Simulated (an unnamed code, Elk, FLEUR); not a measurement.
**NbRu: 3 runs at one level of theory**

```
Ru Nb
1.0
     2.32893   -1.63712    0.00000
     2.32893    1.63712    0.00000
    -0.01449    0.00000    4.23709
Ru Nb
1 1
Direct
  0.50000 0.50000 0.50000
  0.00000 0.00000 0.00000
```

The cell comes from a database or a generator and needn't be the stable form of this composition.

Alike in all runs: task band structure; functional LDA; k mesh 10 × 10 × 6; occupations fermi-dirac, width 0.05 eV; no spin polarisation; no spin-orbit coupling. LDA stands for any of its common fits.

```json
{"program and potentials": "Elk, all-electron APW+lo", "plane-wave cutoff (eV)": "-", "notes": "-", "band gap (eV)": "no gap"}
{"program and potentials": "FLEUR, all-electron, FLAPW", "plane-wave cutoff (eV)": "-", "notes": "-", "band gap (eV)": "no gap"}
{"program and potentials": "unnamed code, all-electron LAPW, scalar-relativistic", "plane-wave cutoff (eV)": "-", "notes": "-", "band gap (eV)": "no gap"}
```

None finds a gap.

Differences between rows come from potentials, basis sets and numerical settings, since the functional is the same but for its coding. Runs on potential files found faulty are left out.

Wall-clock times with 2 atoms in the input: LDA band structure in the unnamed code, 67 s on one thread of Arm Neoverse V1. Each time covers all that its run computed. The hosts were shared, and the unnamed code was a development build.
